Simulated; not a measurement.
A run of the program is set up as follows.

Contents of input.yaml:

```yaml
crystal:
  lattice:
    - [4.23063406, 0.0, 0.0]
    - [0.0, 4.83044563, 0.0]
    - [0.0, 0.0, 3.66443496]
  atoms:
    - { symbol: S, position: [0.503014, 0.509959, 0.637868] }
    - { symbol: S, position: [-0.004455, 0.01179, 0.347579] }
    - { symbol: S, position: [0.499388, 0.000579, 0.559513] }
    - { symbol: Mg, position: [-0.006367, 0.495846, 0.110305] }
kpoints:
  mp_grid: { grid: [6, 6, 7] }
scf:
  occupations: { method: fermi_dirac, width: 0.05 }
hamiltonian:
  xc: pbesol
  pseudopotentials: { kind: all_electron, lapw: { basis_error: 0.001 } }
output:
  forces: true
  stress: true
  eigenvalues: true
  populations: true
```

Potentials or basis: all-electron LAPW, scalar-relativistic.

Launch:

```sh
$ dft run input.yaml --threads 2 --pin off --max-ram 8192MiB --backend cpu --events-out ev --progress --plain --runs-dir out
```

Predict the Loewdin charges.

S -0.68, -0.45, +0.07; Mg +1.40 e.

Estimate the pressure.

-1.7 GPa.

Stress tensor (GPa, compression positive):
```
-2.35 -0.02  0.00
-0.02 -1.32 -0.27
 0.00 -0.27 -1.33
```

Time and hardware: the PBEsol single point behind this (4 atoms in its input) took 52 s on 2 threads of Arm Neoverse V2, with a peak memory of 0.57 GiB. The host was shared, and the program was a development build.
